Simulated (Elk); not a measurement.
LuTe: equation of state with PBE

Crystal: LuTe.

```
Lu Te
1.0
     0.00000    2.98050    2.98050
     2.98050    0.00000    2.98050
     2.98050    2.98050    0.00000
Lu Te
1 1
Direct
  0.00000 0.00000 0.00000
  0.50000 0.50000 0.50000
```

```yaml
Program: Elk 11.2.3 (patched build)
Task: equation of state
Functional: PBE
Potentials_or_basis: APW+lo converged
rgkmax: 10
k_mesh: 8 × 8 × 8
Occupations: fermi-dirac, width 0.05 eV
Spin: no spin polarisation
```

```yaml
Equilibrium_volume: 27.69 Å³/atom
Bulk_modulus: 64 GPa
Pressure_derivative_of_the_bulk_modulus: 4.6
```

Energy against volume, from the lowest point:
| volume (Å³/atom) | energy (meV/atom) |
| --- | --- |
| 24.888 | 68.57 |
| 25.418 | 43.26 |
| 25.947 | 24.40 |
| 26.477 | 11.23 |
| 27.006 | 3.30 |
| 27.536 | 0.00 |
| 28.066 | 0.81 |

All runs of the series together: 2.9 min on 4 threads of Arm Neoverse V2 (shared host).

Spin-orbit coupling is left out, which matters for the levels of Lu, Te. PBE usually gives volumes a little too large and moduli too small.
